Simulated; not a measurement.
# Elastic constants of ScCuO2 (R-3m), step by step

```xyz
4
Lattice="1.6011 0.9244 5.6442 -1.6011 0.9244 5.6442 0.0000 -1.8488 5.6442" Properties=species:S:1:pos:R:3 pbc="T T T"
Sc    0.0000    0.0000    8.4664
Cu    0.0000    0.0000    0.0000
O     0.0000    0.0000    1.8118
O     0.0000    0.0000   15.1209
```

The conventional cell has a = 3.202 Å, b = 3.202 Å, c = 16.933 Å, α = 90.00°, β = 90.00°, γ = 120.00°. Around Sc (atom 1) lie 6 O at 2.11 Å. Around Cu (atom 2) lie 2 O at 1.81 Å. O (atom 3) has 1 Cu at 1.81 Å as nearest neighbours.

Computed, not measured; unless marked otherwise by PBEsol, all-electron LAPW, scalar-relativistic. k mesh 8×8×8, strains of ±0.005, fixed occupations, basis error target 1 meV/atom. The cell was relaxed by PAW under this functional.

The cell is trigonal and carries a residual pressure of 0.03 GPa at this level. Each strain component that symmetry leaves independent is applied at ±0.005, the ions relax wherever a strain frees them, and the stress (tension positive, GPa) is read. Shears are engineering strains, γ = 2ε.

```csv
strain,size,σxx,σyy,σzz,σyz,σxz,σxy
xx,-0.005,-1.1249,-0.3828,-0.6037,0.0032,0.0000,0.0000
xx,+0.005,1.0581,0.3373,0.4872,-0.0036,0.0000,0.0000
zz,-0.005,-0.5770,-0.5770,-2.0428,0.0000,0.0000,0.0000
zz,+0.005,0.5138,0.5138,1.8970,0.0000,0.0000,0.0000
yz,-0.005,-0.0149,-0.0213,-0.0473,-0.0992,0.0000,0.0000
yz,+0.005,-0.0217,-0.0145,-0.0473,0.0985,0.0000,0.0000
```

A central difference gives one constant, for example C11 ≈ (1.0581 − (-1.1249))/(0.01) = 218.3 GPa; the program then imposes the crystal's symmetry on the whole matrix.

(1) What are the independent elastic constants?

(2) Is the crystal stable against homogeneous strain?

(3) What moduli does a random aggregate of grains have?

(4) With the density of 4.655 g/cm³, how fast does sound travel, and what Debye temperature follows?

(5) How far do the constants move if PAW replaces LAPW in the same cell?

(6) How do the constants change if the ions are clamped to the homogeneous strain?

## Answers

(1) C11 = 218.3, C12 = 72.0, C13 = 109.1, C14 = -0.7, C33 = 394.0, C44 = 19.8 GPa.

(2) The least eigenvalue of the 6×6 matrix is 19.8 GPa, so yes.

(3) Voigt and Reuss bounds: B from 141.1 to 156.8 and G from 36.0 to 58.6 GPa; their means are B = 148.9 and G = 47.3 GPa. Then E = 9BG/(3B + G) = 128.2 GPa, ν = (3B − 2G)/(6B + 2G) = 0.356 and B/G = 3.15, on the ductile side of Pugh's 1.75 (a rule of thumb, made for metals; it doesn't predict ductility here).

(4) 

```
direction  slow (m/s)  middle (m/s)  fast (m/s)
        x        2060          3964        6848
        y        2061          3964        6848
        z        2061          2061        9200
```

The mean of v⁻³ over directions and branches gives v_m = 3459 m/s and θ_D = (ħ/k_B) v_m (6π²n)^(1/3) = 443 K, n being atoms per volume. Young's modulus spans 69 to 312 GPa over directions, and the universal anisotropy index is 3.25.

(5) 

| constant | LAPW (GPa) | PAW (GPa) | difference |
| --- | --- | --- | --- |
| C11 | 218.3 | 218.3 | 0.0 |
| C12 | 72.0 | 72.1 | 0.1 |
| C13 | 109.1 | 108.9 | -0.2 |
| C14 | -0.7 | -0.7 | 0.0 |
| C33 | 394.0 | 393.0 | -1.0 |
| C44 | 19.8 | 19.7 | -0.1 |

(6) Clamped values, with the change against relaxed ions: C11 = 239.7 (+21.4), C12 = 80.2 (+8.2), C13 = 82.7 (-26.4), C14 = -19.5 (-18.9), C33 = 441.1 (+47.1), C44 = 73.6 (+53.8) GPa.

Known limits: the frozen-core PAW files of the compared runs were fitted under PBE, their cores solved anew for this functional.

Cost: 3 timed runs behind this (PBEsol elastic-constant; inputs of 4 atoms) took 2.2 to 25 min of wall time each, on 2 threads of Arm Neoverse V1. Launch command: `dft run input.yaml --threads 2 --pin off --max-ram 5120MiB --backend cpu --events-out ev --progress --plain --runs-dir out`. The hosts were shared, and the program was a development build.
